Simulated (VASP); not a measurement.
SiC (Moissanite 3C): band structure with PBE-EpsX

The system is SiC (Moissanite 3C).

```xyz
2
Lattice="0.0000 2.1790 2.1790 2.1790 0.0000 2.1790 2.1790 2.1790 0.0000" Properties=species:S:1:pos:R:3 pbc="T T T"
Si    0.0000    0.0000    0.0000
C     3.2685    3.2685    3.2685
```

- Program: VASP 6.6.1
- Task: band structure
- Functional: PBE-EpsX
- Potentials or basis: VASP PAW PBE potentials, release 64 (Si, C)
- Cutoff: 520 eV
- k mesh: 5 × 5 × 5
- Occupations: fermi-dirac, width 0.05 eV
- Spin: no spin polarisation
- Grid for exact exchange (PRECFOCK): Fast
- Exchange at q = 0: default
- Share of exact exchange: 0.1429
- Further INCAR settings: ALGO = Normal; EDIFF = 1e-06

* Pressure: 0.3 GPa

Levels at the corners of the path, in eV from the valence-band top:
```tsv
point	band 2	band 3	band 4	band 5	band 6	band 7
Γ	-0.15	-0.15	-0.15	7.27	8.32	8.32
X	-8.19	-3.31	-3.31	2.12	5.20	15.42
X	-8.19	-3.31	-3.31	2.12	5.20	15.42
W	-7.36	-5.20	-4.85	6.14	10.57	10.66
W	-7.36	-5.20	-4.85	6.14	10.57	10.66
K	-8.39	-6.54	-3.44	3.95	8.81	13.10
K	-8.39	-6.54	-3.44	3.95	8.81	13.10
Γ	-0.15	-0.15	-0.15	7.27	8.32	8.32
Γ	-0.15	-0.15	-0.15	7.27	8.32	8.32
L	-9.02	-1.10	-1.10	6.40	8.22	8.22
L	-9.02	-1.10	-1.10	6.40	8.22	8.22
U	-8.39	-6.54	-3.44	3.95	8.81	13.10
U	-8.39	-6.54	-3.44	3.95	8.81	13.10
W	-7.36	-5.20	-4.85	6.14	10.57	10.66
W	-7.36	-5.20	-4.85	6.14	10.57	10.66
L	-9.02	-1.10	-1.10	6.40	8.22	8.22
L	-9.02	-1.10	-1.10	6.40	8.22	8.22
K	-8.39	-6.54	-3.44	3.95	8.81	13.10
U	-8.39	-6.54	-3.44	3.95	8.81	13.10
X	-8.19	-3.31	-3.31	2.12	5.20	15.42
```

Wall time 2.6 min on 1 thread of Intel(R) Xeon(R) Platinum 8559C (Emerald Rapids) (shared host), peak memory 0.19 GiB.

Caveat: the k mesh is coarse (spacing up to 0.50 Å⁻¹), so the values aren't converged, least of all with exact exchange; an unscreened hybrid on a path of extra k points without a Coulomb cutoff has errors near the mesh points, so the bands along the path aren't reliable; the PAW data sets were made with another functional, which shifts forces and pressure a little.
